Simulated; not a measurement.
Calculated with an electronic-structure code: Cs$_{2}$TiCl$_{6}$, single run

The command:

```bash
dft run input.yaml --threads 1 --pin off --max-ram 2560MiB --backend cpu --events-out ev --progress --plain --runs-dir out
```

Input:

```yaml
crystal:
  lattice:
    - [0.0, 5.173142, 5.173142]
    - [5.173142, 0.0, 5.173142]
    - [5.173142, 5.173142, 0.0]
  atoms:
    - { symbol: Ti, position: [0.0, 0.0, 0.0] }
    - { symbol: Cs, position: [0.25, 0.25, 0.25] }
    - { symbol: Cs, position: [0.75, 0.75, 0.75] }
    - { symbol: Cl, position: [0.77, 0.23, 0.23] }
    - { symbol: Cl, position: [0.23, 0.77, 0.23] }
    - { symbol: Cl, position: [0.23, 0.77, 0.77] }
    - { symbol: Cl, position: [0.77, 0.23, 0.77] }
    - { symbol: Cl, position: [0.23, 0.23, 0.77] }
    - { symbol: Cl, position: [0.77, 0.77, 0.23] }
  symmetry: { tolerance: 0.0003 }
kpoints:
  mp_grid: { grid: [3, 3, 3], shift: [0, 0, 0] }
magnetization:
  spin_polarized: false
scf:
  occupations: { method: fermi_dirac }
  mixing: { algorithm: anderson, beta: 1.5, ndim: 1, preconditioner: none }
  max_iter: 80
hamiltonian:
  pseudopotentials: { kind: paw }
  xc: pbesol
basis:
  ecutwfc: 420
output:
  forces: true
  stress: true
  eigenvalues: true
```

Origin of the cell: a database entry, scaled a little.

Output:

```
Error: invalid value for `scf.mixing.beta`: must be finite and in (0, 1]; got 1.5
```

**Question.** Why did it fail?

**Answer.** It holds mixing far too strong: `scf.mixing` typed as { algorithm: anderson, beta: 1.5, ndim: 1, preconditioner: none }. The input was rejected before any iteration.

Cost: the run behind this (9 atoms in its input) lasted 0.01 s of wall time on one thread of Arm Neoverse V2. The host was shared, and the program was a development build.
